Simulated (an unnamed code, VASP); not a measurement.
## One calculation of HRh, two programs

File INCAR:

```
PREC     = Accurate       # precision mode
ENCUT    = 520            # plane-wave cutoff, eV
EDIFF    = 1E-7           # SCF threshold, eV
ISMEAR   = 0              # smearing method
SIGMA    = 0.15           # smearing width, eV
LREAL    = False          # projectors in reciprocal space
LASPH    = True           # aspherical terms in the spheres
NELM     = 100            # most SCF steps
ALGO     = Normal         # electronic algorithm
ISIF     = 2              # what is computed and relaxed
LWAVE    = False          # write WAVECAR
LCHARG   = True           # write CHGCAR
GGA      = PE             # functional
LELF     = True           # ELF
LVHAR    = True         
NBANDS   = 15             # bands
```

The input KPOINTS:

```
Automatic mesh
0
Gamma
  22 22 22
```

POSCAR

```
HRh
1.0
    0.0000000000      2.0124788818      2.0124788818
    2.0124788818      0.0000000000      2.0124788818
    2.0124788818      2.0124788818      0.0000000000
H Rh
1 1
Direct
    0.5000000000      0.5000000000      0.5000000000
    0.0000000000      0.0000000000      0.0000000000
```

Input for the unnamed code:

```yaml
crystal:
  lattice:
    - [0.0, 2.0124788818, 2.0124788818]
    - [2.0124788818, 0.0, 2.0124788818]
    - [2.0124788818, 2.0124788818, 0.0]
  atoms:
    - { symbol: H, position: [0.5, 0.5, 0.5] }
    - { symbol: Rh, position: [0.0, 0.0, 0.0] }
basis:
  ecutwfc: 420
kpoints:
  mp_grid: { grid: [22, 22, 22] }
hamiltonian:
  xc: pbe
scf:
  occupations: { method: gaussian, width: 0.15 }
output:
  forces: true
  stress: true
  eigenvalues: true
```

The cell comes from a database or a generator and needn't be the stable form of this composition.

Alike in both runs: task single point; functional PBE; k mesh 22 × 22 × 22; occupations gaussian, width 0.15 eV; no spin polarisation.

|  | VASP | unnamed code |
| --- | --- | --- |
| version | VASP 6.6.1 | unnamed code |
| potentials or method | VASP PAW PBE potentials, release 64 (H, Rh_pv) | scalar-relativistic, plane waves, PAW |
| plane-wave cutoff (eV) | 520 | 420 |
| valence electrons in the cell | 16 | 18 |

```tsv
	VASP	unnamed code	unnamed code less VASP
gap on the k mesh at the Fermi level (eV)	none	none	-
pressure (GPa)	2.6	2.7	+0.07
```

A gap of «none» marks a metal or a gap that the smearing closes. The functional is the same, so the differences come from potentials, cutoffs and numerics. The two sets of potentials don't hold the same shells in valence.
